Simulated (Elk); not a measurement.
# Polar Kerr spectrum of GaFe3 (Fm-3m)

```
CELL_PARAMETERS angstrom
0.00000 2.89159 2.89159
2.89159 0.00000 2.89159
2.89159 2.89159 0.00000
ATOMIC_POSITIONS crystal
Ga 0.00000 0.00000 0.00000
Fe 0.50000 0.50000 0.50000
Fe 0.75000 0.75000 0.75000
Fe 0.25000 0.25000 0.25000
```

The source of the geometry is a structure from the Materials Project; atoms and cell stay fixed.

Functional, mesh and filling: LDA, 7×7×7 k mesh, Fermi–Dirac smearing of 0.03 eV. Elk is version 11.2.3 with local patches, all-electron APW+lo. Site moments are integrated in spheres about the atoms. Seed fields start moments on Fe2↑, Fe3↑, Fe4↑.

Spin–orbit coupling is on, with moments along z. The ground state is converged again, to looser thresholds, on a 10×10×10 mesh, where the moments are read and the optical conductivity of independent particles is summed with a Lorentzian width of 0.4 eV and a Drude term of the same width. θ + iε = −σxy/(σxx √(1 + 4πiσxx/ω)) for light along z, polarised along x, and the spin magnetisation along +z, which has the majority spins' angular momentum along −z.

```tsv
ħω (eV)	rotation θ (°)	ellipticity ε (°)	Re σxx (10¹⁵ s⁻¹)	ω Im σxy (10³⁰ s⁻²)
0.50	-0.181	+0.230	5.37	+0.052
0.80	-0.390	+0.212	5.00	+0.150
1.10	-0.470	+0.064	5.39	+0.289
1.40	-0.454	-0.043	6.10	+0.495
1.70	-0.412	-0.101	6.28	+0.636
2.00	-0.380	-0.124	6.07	+0.664
2.29	-0.367	-0.140	5.68	+0.657
2.59	-0.368	-0.167	5.30	+0.654
2.89	-0.352	-0.215	5.00	+0.632
3.19	-0.319	-0.243	4.62	+0.548
3.49	-0.293	-0.269	4.31	+0.492
3.79	-0.268	-0.296	4.28	+0.493
4.09	-0.231	-0.344	4.28	+0.486
4.39	-0.144	-0.384	4.25	+0.408
4.69	-0.038	-0.360	4.30	+0.280
4.99	+0.030	-0.291	4.41	+0.161
5.29	+0.057	-0.203	4.47	+0.062
5.59	+0.020	-0.138	4.57	+0.080
5.89	-0.005	-0.137	4.70	+0.125
6.19	+0.004	-0.121	4.74	+0.093
6.49	-0.006	-0.097	4.77	+0.092
6.78	-0.016	-0.093	4.88	+0.113
```

Problem. What spin and orbital moments go with this spectrum?

Solution. Site moments (μB): Ga1 -0.06, Fe2 2.42, Fe3 1.84, Fe4 1.84. Cell moment 5.96 μB. Orbital moments in the spheres (μB, signed like the spin moments): Ga1 -0.001, Fe2 +0.049, Fe3 +0.070, Fe4 +0.070.

Elk makes no search for lower states. An unnamed-code run of the same cell ends with similar spin moments, but no second code checked the orbital moments or the optical spectrum, which moves with the basis, the empty states and the mesh. The magnetic state is the one that this cell and start allow. It needn't be the compound's measured order, which may need a larger cell or be absent.

The Elk run behind this (4 atoms in its input) took 19 min (wall time) on 2 threads of Arm Neoverse N1. The command was `OMP_NUM_THREADS=2 elk`. The host was shared with other jobs, which can slow a run.
